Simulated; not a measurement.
**SrWO₄: do the settings matter for the field gradients?**

Cell: a COD entry (perhaps calculated rather than measured) (listed for 0.2 GPa), ions relaxed with PBE at fixed cell.

Space group I4_1/a:1 (No. 88); a = 5.3910, c = 11.8930 Å.

```csv
site,Wyckoff,site symmetry,x,y,z
Sr,4a,-4..,0.0000,0.5000,0.2500
W,4b,-4..,0.5000,0.0000,0.2500
O,16f,1,0.7370,0.8560,0.1666
```

One atom of each set is listed; the run and its k-mesh use a cell of 12 atoms with edges of 7.06, 7.06, 7.06 Å.

Reference run. The numbers come from a DFT calculation (PBE, plane waves and PAW, scalar-relativistic, 420 eV cutoff, Γ-centred 5×5×5 k-points, Fermi–Dirac smearing 0.02 eV).

Task: The input is changed as follows: `hamiltonian.xc`: pbe → r2scan. What happens to V_zz (10²¹ V/m²) and η?

Result: 

```
site  V_zz reference  η reference  V_zz changed  η changed
  Sr           -3.04         0.00         -3.15       0.00
   W           11.83         0.00         11.90       0.00
   O            2.06         0.46          2.28       0.43
```

The largest change of V_zz is on O, from 2.06 to 2.28. In per cent, |V_zz| changes by +4 on Sr, +1 on W, +11 on O (all sites that start above 0.5). The cutoff that the program takes moves with it, from 420 to 500 eV. At these positions, which the reference run relaxed to, the changed run has forces up to 0.5 eV/Å, so its atoms aren't at their own equilibrium.

On the reference run: Without spin–orbit coupling the gradients at and beside W can be off by some per cent, at some sites by more. The database entry as given showed forces above 3 eV/Å or a pressure above 30 GPa, though relaxing it moves no atom far.

Two timed runs behind this (inputs of 12 atoms) needed 51 s of wall time each, on one thread of Arm Neoverse V2. Launch command: `dft run input.yaml --threads 1 --pin off --max-ram 2560MiB --backend cpu --events-out ev --progress --plain --runs-dir out`. The hosts were shared with other jobs. The program was a development build.
